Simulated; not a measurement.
# A series in volume scale on TaTiCN

Free energy against uniform scaling of the volume at fixed shape and fractions; periodic cell, basis, potentials, k mesh and filling as listed. The results are calculated, by an electronic-structure code.

The cell before it is scaled or strained (space group R3m, No. 160):
```
CELL_PARAMETERS angstrom
1.54660 0.89290 5.08480
-1.54660 0.89290 5.08480
0.00000 -1.78580 5.08480
ATOMIC_POSITIONS crystal
Ti 0.74561 0.74561 0.74561
Ta 0.25306 0.25306 0.25306
C 0.00204 0.00204 0.00204
N 0.49929 0.49929 0.49929
```

Settings of every row: functional LDA; dispersion none; potentials PAW; wave cutoff 380 eV; density cutoff 2280 eV; k mesh 9x9x9; k shift 0x0x0; occupations cold; smearing width 0.1 eV; spin none; SCF threshold exponent -8.

Limits: coarse k mesh, up to 40 meV an atom off; cutoff under the advised one; stress loosely converged; no spin-orbit coupling, which can matter with elements this heavy; the cell comes from a prototype or a list of computed structures and needn't be the stable phase.

| row | volume scale | V (Å³/atom) | energy above lowest point (meV/atom) | pressure (GPa) |
| --- | --- | --- | --- | --- |
| 1 | 0.94 | 9.901 | 0.5 | 3.95 |
| 2 | 0.96 | 10.112 | 0 | -3.11 |
| 3 | 0.98 | 10.322 | 8.3 | -9.43 |
| 4 | 1 | 10.533 | 24.5 | -15.1 |
| 5 | 1.02 | 10.744 | 47.8 | -20.16 |
| 6 | 1.04 | 10.954 | 77.3 | -24.7 |
| 7 | 1.06 | 11.165 | ? | ? |

Question: what energy above lowest point and pressure should row 7 give?

Worked fit of energy above lowest point. Take u = (V_r/V)^(2/3) − 1 with V_r = 10.427 Å³ an atom, which is twice the finite (Eulerian) strain; such expansions in the strain, on which the Birch-Murnaghan equation of state is built, carry the rest volume and the bulk modulus. The shown rows have u = 0.03511, 0.02066, 0.00677, -0.00672, -0.01977, -0.03234. Least squares give energy above lowest point = 15.42 − 1203 × u + 22056 × u² + 2829 × u³ meV/atom; a parabola predicts inner rows, each left out in turn, worse (root mean square 0.036 against 0.015 meV/atom). All shown rows lie on it to the printed digit. Its lowest point lies at u = 0.0271, or V = 10.02 Å³ an atom, and the curvature there gives the bulk modulus at fixed shape and fractions, B = (4/9)(1 + u)² E″(u)/V = 334 GPa. Letting shape and atoms relax would as a rule lower it, by much in layered, chain or molecular crystals. The withheld row has u = -0.04457, so the fit gives 15.42 − 1203 × (-0.04457) + 22056 × (-0.04457)² + 2829 × (-0.04457)³ = 112.6 meV/atom.

The calculation gave 112.5 meV/atom. The fit lies 0.1 meV/atom (0.089 % of the column's range) above it, one unit of the last digit. This row lies beyond the range of the fit.

Worked fit of pressure. Take u = (V_r/V)^(2/3) − 1 with V_r = 10.427 Å³ an atom, which is twice the finite (Eulerian) strain; such expansions in the strain, on which the Birch-Murnaghan equation of state is built, carry the rest volume and the bulk modulus. The shown rows have u = 0.03511, 0.02066, 0.00677, -0.00672, -0.01977, -0.03234. Least squares give pressure = −12.324 + 421.19 × u + 1202 × u² GPa; a straight line predicts inner rows, each left out in turn, worse (root mean square 0.53 against 0.018 GPa). The rows lie off it by 0.00, 0.00, -0.01, 0.00, 0.02, -0.01. The pressure vanishes at u = 0.0272, or V = 10.02 Å³ an atom, and there the bulk modulus at fixed shape and fractions is B = −V dP/dV = (2/3)(1 + u) dP/du = 333 GPa. Letting shape and atoms relax would as a rule lower it, by much in layered, chain or molecular crystals. The withheld row has u = -0.04457, so the fit gives −12.324 + 421.19 × (-0.04457) + 1202 × (-0.04457)² = -28.71 GPa.

The calculation gave -28.77 GPa. The fit lies 0.06 GPa (0.18 % of the column's range) above it; its largest miss of a shown row is 0.02 GPa. This row lies beyond the range of the fit.

Cost: 7 timed runs behind this (inputs of 4 atoms) needed 10 to 11 s of wall time each (median 11 s), on one thread of Arm Neoverse N1. The hosts were shared with other jobs. The program was a development build.
